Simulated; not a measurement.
# Li2CuO2 (Immm): from the listed cell to zero pressure, part 4 of 4

Where does the pressure of Li2CuO2 (Immm) vanish?

DFT PBE+U (U_eff = 4 eV on Cu 3d), scalar-relativistic, plane waves, PAW.

## 6. A new volume, run 5

File input.yaml:

```yaml
crystal:
  lattice:
    - [-1.4537607408, 1.8488660457, 4.6886898273]
    - [1.4537607408, -1.8488660457, 4.6886898273]
    - [1.4537607408, 1.8488660457, -4.6886898273]
  atoms:
    - { symbol: Li, position: [0.7893042302, 0.2893042302, 0.5] }
    - { symbol: Li, position: [0.2106957698, 0.7106957698, 0.5] }
    - { symbol: Cu, position: [0.5, 0.0, 0.5], spin: 0.65 }
    - { symbol: O, position: [0.355504205, 0.355504205, 0.0] }
    - { symbol: O, position: [0.644495795, 0.644495795, 0.0] }
basis:
  ecutwfc: 420
  ecutrho_ratio: 4
kpoints:
  mp_grid: { grid: [8, 8, 8] }
hamiltonian:
  xc: pbe
  hubbard:
    sites:
      - { species: Cu, l: d, u_eff: 4.0, starting_ns: start.occupation_matrices }
    ns_hold: { iters: 6 }
scf:
  occupations: { method: gaussian, width: 0.05 }
  lower_state_search: "off"
output:
  forces: true
  stress: true
  eigenvalues: true
  populations: true
magnetization:
  spin_polarized: true
relax:
  f_tol: 0.01
  max_steps: 40
  cell: { stress_tol: 0.1, fix: [volume] }
```

start.occupation_matrices holds the open shells' occupation matrices from the neighbouring geometry.

Launch:

```bash
> dft run input.yaml --threads 4 --pin off --max-ram 10240MiB --backend cpu --events-out ev --progress --plain --runs-dir out
```

What it wrote, cut to the lines that bear on the results:

```text
Warning: RAYON_NUM_THREADS=4 ignored (pool sized by the plan → 4); use --threads N
[...]
Li: projections on atomic orbitals take those of the free atom 1s2 2s1, of charge +0.00 (hamiltonian.pseudopotentials.projection_atoms); the dataset's partial waves leave at most 8.9e-11 of an orbital's norm unspanned inside its sphere
[...]
    - { symbol: O, position: [0.3556343852000967, 0.3556343852000967, 6.510510688654497e-37] }
    - { symbol: O, position: [0.6443656147999034, 0.6443656147999034, -2.6042042754617988e-36] }
--- Löwdin populations: 5 sites ---
  site symbol       q [e]    m [muB]
     0     Li      2.2859    -0.0007
     1     Li      2.2859    -0.0007
     2     Cu     17.9701     0.5168
     3      O      7.0991     0.2391
     4      O      7.0991     0.2391
  spilling = 0.007024 (of n_electrons = 37.000000)
```

Wall time 46 s (4 threads of AMD EPYC (Zen 3), shared host); peak memory 0.61 GiB.

Relaxation path:

```csv
step,energy from step 1 (meV/atom),largest force component (eV/Å),pressure (GPa),volume (Å³/atom)
1,0.0,0.041,-0.10,10.082
2,0.0,0.023,-0.04,10.082
3,-0.1,0.004,0.05,10.082
4,-0.1,0.004,0.05,10.082
```

Step 1 is the start. Step 4 repeats the geometry before it on a plane-wave basis chosen anew for the final cell, which leaves the energy as it was.

Result: volume 10.082 Å³/atom, pressure 0.05 GPa, mesh gap 0.65 eV, moments in the atoms' spheres Cu 0.59; O 0.19 μB.

## 7. The same volume, run 6

File input.yaml:

```yaml
crystal:
  lattice:
    - [-1.4518660764, 1.8525126908, 4.6855668359]
    - [1.4518660764, -1.8525126908, 4.6855668359]
    - [1.4518660764, 1.8525126908, -4.6855668359]
  atoms:
    - { symbol: Li, position: [0.789277708, 0.289277708, 0.5] }
    - { symbol: Li, position: [0.210722292, 0.710722292, 0.5] }
    - { symbol: Cu, position: [0.5, 0.0, 0.5], spin: 0.65 }
    - { symbol: O, position: [0.3556343852, 0.3556343852, 0.0] }
    - { symbol: O, position: [0.6443656148, 0.6443656148, 0.0] }
basis:
  ecutwfc: 420
  ecutrho_ratio: 4
kpoints:
  mp_grid: { grid: [10, 10, 10] }
hamiltonian:
  xc: pbe
  hubbard: { sites: [{ species: Cu, l: d, u_eff: 4.0 }] }
scf:
  occupations: { method: gaussian, width: 0.05 }
  lower_state_search: "off"
output:
  forces: true
  stress: true
  eigenvalues: true
  populations: true
magnetization:
  spin_polarized: true
relax:
  f_tol: 0.01
  max_steps: 40
  cell: { stress_tol: 0.1, fix: [volume] }
checkpoint:
  read: start.run
  write: ck
  compress: false
  write_wavefunctions: false
  write_every: 100000
```

It reads its starting density from start.run, saved by an earlier run on this cell.

Launch:

```bash
> dft run input.yaml --threads 4 --pin off --max-ram 10240MiB --backend cpu --events-out ev --progress --plain --runs-dir out
```

What it wrote, cut to the lines that bear on the results:

```text
Warning: checkpoint.read: spin seed differs: saved 71cff7ebb8a2…, current ea261de7c21f…; the loaded state replaces the seed-built initial guess (but the starting_ns of a DFT+U solve that opens without the state's occupation matrices), so the run may converge into the producing seed's [...]
Warning: RAYON_NUM_THREADS=4 ignored (pool sized by the plan → 4); use --threads N
[...]
Li: projections on atomic orbitals take those of the free atom 1s2 2s1, of charge +0.00 (hamiltonian.pseudopotentials.projection_atoms); the dataset's partial waves leave at most 8.9e-11 of an orbital's norm unspanned inside its sphere
[...]
  atoms:
    - { symbol: Li, position: [0.7892777079999999, 0.289277708, 0.49999999999999994] }
    - { symbol: Li, position: [0.21072229199999995, 0.7107222919999999, 0.4999999999999999] }
    - { symbol: Cu, position: [0.49999999999999994, 0.0, 0.49999999999999994] }
    - { symbol: O, position: [0.35563438519999996, 0.35563438519999996, 0.0] }
    - { symbol: O, position: [0.6443656148, 0.6443656148, 0.0] }
--- Löwdin populations: 5 sites ---
  site symbol       q [e]    m [muB]
     0     Li      2.2859    -0.0007
     1     Li      2.2859    -0.0007
     2     Cu     17.9701     0.5168
     3      O      7.0991     0.2391
     4      O      7.0991     0.2391
  spilling = 0.007024 (of n_electrons = 37.000000)
```

Run time: 28 s. Hardware: 4 threads of AMD EPYC (Zen 3), shared host; peak memory 0.76 GiB.

Relaxation path:

```csv
step,energy from step 1 (meV/atom),largest force component (eV/Å),pressure (GPa),volume (Å³/atom)
1,0.0,0.004,0.05,10.082
2,0.0,0.004,0.05,10.082
```

Step 1 is the start. Step 2 repeats the geometry before it on a plane-wave basis chosen anew for the final cell, which leaves the energy as it was. The run keeps the 8 symmetry operations that it found, so it can't reach a distortion that breaks them.

In short: volume 10.082 Å³/atom, pressure 0.05 GPa, gap on the mesh 0.65 eV, moments in the atoms' spheres Cu 0.59; O 0.19 μB.

## 8. Volume adjusted, run 7

input.yaml, as its differences from that of step 7:

```diff
@@ -2,5 +2,5 @@
   lattice:
-    - [-1.4518660764, 1.8525126908, 4.6855668359]
-    - [1.4518660764, -1.8525126908, 4.6855668359]
-    - [1.4518660764, 1.8525126908, -4.6855668359]
+    - [-1.4537993225, 1.8549794217, 4.6918059469]
+    - [1.4537993225, -1.8549794217, 4.6918059469]
+    - [1.4537993225, 1.8549794217, -4.6918059469]
   atoms:
@@ -18,3 +18,6 @@
   xc: pbe
-  hubbard: { sites: [{ species: Cu, l: d, u_eff: 4.0 }] }
+  hubbard:
+    sites:
+      - { species: Cu, l: d, u_eff: 4.0, starting_ns: start.occupation_matrices }
+    ns_hold: { iters: 6 }
 scf:
@@ -33,7 +36 @@
   cell: { stress_tol: 0.1, fix: [volume] }
-checkpoint:
-  read: start.run
-  write: ck
-  compress: false
-  write_wavefunctions: false
-  write_every: 100000
```

The open shells start from the occupation matrices of the run at the neighbouring geometry (file start.occupation_matrices).

Launch:

```bash
> dft run input.yaml --threads 4 --pin off --max-ram 10240MiB --backend cpu --events-out ev --progress --plain --runs-dir out
```

What it wrote, cut to the lines that bear on the results:

```text
Warning: RAYON_NUM_THREADS=4 ignored (pool sized by the plan → 4); use --threads N
[...]
Li: projections on atomic orbitals take those of the free atom 1s2 2s1, of charge +0.00 (hamiltonian.pseudopotentials.projection_atoms); the dataset's partial waves leave at most 8.9e-11 of an orbital's norm unspanned inside its sphere
[...]
    - { symbol: Cu, position: [0.5000000000000001, 8.509161010659524e-21, 0.5000000000000001] }
    - { symbol: O, position: [0.3556521939951979, 0.3556521939951979, 3.066431025508111e-20] }
    - { symbol: O, position: [0.6443478060048022, 0.6443478060048022, 4.852506315290321e-20] }
--- Löwdin populations: 5 sites ---
  site symbol       q [e]    m [muB]
     0     Li      2.2860    -0.0007
     1     Li      2.2860    -0.0007
     2     Cu     17.9706     0.5167
     3      O      7.0987     0.2392
     4      O      7.0987     0.2392
  spilling = 0.007029 (of n_electrons = 37.000000)
```

Run time: 89 s. Hardware: 4 threads of AMD EPYC (Zen 3), shared host; peak memory 0.78 GiB.

Step by step:

```csv
step,energy from step 1 (meV/atom),largest force component (eV/Å),pressure (GPa),volume (Å³/atom)
1,0.0,0.014,-0.35,10.122
2,0.0,0.007,-0.33,10.122
3,0.0,0.002,-0.28,10.122
4,0.0,0.002,-0.28,10.122
```

Step 1 is the start. Step 4 repeats the geometry before it on a plane-wave basis chosen anew for the final cell, which leaves the energy as it was. The run keeps the 8 symmetry operations that it found, so it can't reach a distortion that breaks them.

This gives: volume 10.122 Å³/atom, pressure -0.28 GPa, gap on the mesh 0.65 eV, moments in the atoms' spheres Cu 0.59; O 0.19 μB.

## 9. Volume adjusted, run 8

File input.yaml:

```yaml
crystal:
  lattice:
    - [-1.4513407471, 1.8547748805, 4.6843920914]
    - [1.4513407471, -1.8547748805, 4.6843920914]
    - [1.4513407471, 1.8547748805, -4.6843920914]
  atoms:
    - { symbol: Li, position: [0.7891559329, 0.2891559329, 0.5] }
    - { symbol: Li, position: [0.2108440671, 0.7108440671, 0.5] }
    - { symbol: Cu, position: [0.5, 0.0, 0.5], spin: 0.65 }
    - { symbol: O, position: [0.355652194, 0.355652194, 0.0] }
    - { symbol: O, position: [0.644347806, 0.644347806, 0.0] }
basis:
  ecutwfc: 420
  ecutrho_ratio: 4
kpoints:
  mp_grid: { grid: [10, 10, 10] }
hamiltonian:
  xc: pbe
  hubbard:
    sites:
      - { species: Cu, l: d, u_eff: 4.0, starting_ns: start.occupation_matrices }
    ns_hold: { iters: 6 }
scf:
  occupations: { method: gaussian, width: 0.05 }
  lower_state_search: "off"
output:
  forces: true
  stress: true
  eigenvalues: true
  populations: true
magnetization:
  spin_polarized: true
relax:
  f_tol: 0.01
  max_steps: 40
  cell: { stress_tol: 0.1, fix: [volume] }
```

The open shells start from the occupation matrices of the run at the neighbouring geometry (file start.occupation_matrices).

Launch:

```bash
> dft run input.yaml --threads 4 --pin off --max-ram 10240MiB --backend cpu --events-out ev --progress --plain --runs-dir out
```

What it wrote, cut to the lines that bear on the results:

```text
Warning: RAYON_NUM_THREADS=4 ignored (pool sized by the plan → 4); use --threads N
[...]
Li: projections on atomic orbitals take those of the free atom 1s2 2s1, of charge +0.00 (hamiltonian.pseudopotentials.projection_atoms); the dataset's partial waves leave at most 8.9e-11 of an orbital's norm unspanned inside its sphere
[...]
    - { symbol: Cu, position: [0.5, 1.157249597526191e-21, 0.5] }
    - { symbol: O, position: [0.35562352719004775, 0.35562352719004775, 0.0] }
    - { symbol: O, position: [0.6443764728099521, 0.6443764728099521, 0.0] }
--- Löwdin populations: 5 sites ---
  site symbol       q [e]    m [muB]
     0     Li      2.2859    -0.0007
     1     Li      2.2859    -0.0007
     2     Cu     17.9699     0.5169
     3      O      7.0992     0.2390
     4      O      7.0992     0.2390
  spilling = 0.007025 (of n_electrons = 37.000000)
```

Wall time 66 s (4 threads of AMD EPYC (Zen 3), shared host); peak memory 0.77 GiB.

How the relaxation went:

```csv
step,energy from step 1 (meV/atom),largest force component (eV/Å),pressure (GPa),volume (Å³/atom)
1,0.0,0.015,0.06,10.088
2,0.0,0.009,0.04,10.088
3,0.0,0.009,0.04,10.088
```

Step 1 is the start. Step 3 repeats the geometry before it on a plane-wave basis chosen anew for the final cell, which leaves the energy as it was.

Result: volume 10.088 Å³/atom, pressure 0.04 GPa, gap on the mesh 0.65 eV, moments in the atoms' spheres Cu 0.59; O 0.19 μB.

## 10. The runs together

```csv
run,functional,volume (Å³/atom),pressure (GPa),energy from the first of its functional (meV/atom),k mesh
1,PBE,9.802,3.65,0.0,6×6×6
2,PBE,9.802,3.65,0.0,8×8×8
3,PBE,9.802,2.72,-2.9,8×8×8
4,PBE,9.980,0.94,-4.9,8×8×8
5,PBE,10.082,0.05,-5.2,8×8×8
6,PBE,10.082,0.05,-5.2,10×10×10
7,PBE,10.122,-0.28,-5.2,10×10×10
8,PBE,10.088,0.04,-5.2,10×10×10
```

## 11. What came out

What follows sums up all 4 parts. Changes of volume or cell count from the first structure of part 1.

```
              quantity                                                                      value
                volume                                                             10.088 Å³/atom
              pressure                                                                   0.04 GPa
     conventional cell  a = 2.903 Å, b = 3.709 Å, c = 9.368 Å, α = 90.00°, β = 90.00°, γ = 90.00°
       gap on the mesh                                                                    0.65 eV
moments in the spheres                                                         Cu 0.59; O 0.19 μB
```

What this shows: The volume went from 9.80 to 10.09 Å³/atom (+2.9 %), where 0.04 GPa is left. Only the order of the starting moments is followed; others weren't tried in this session. With a Hubbard U or exact exchange the result depends on the state in which the open shell ends, and a lower one can't be excluded.
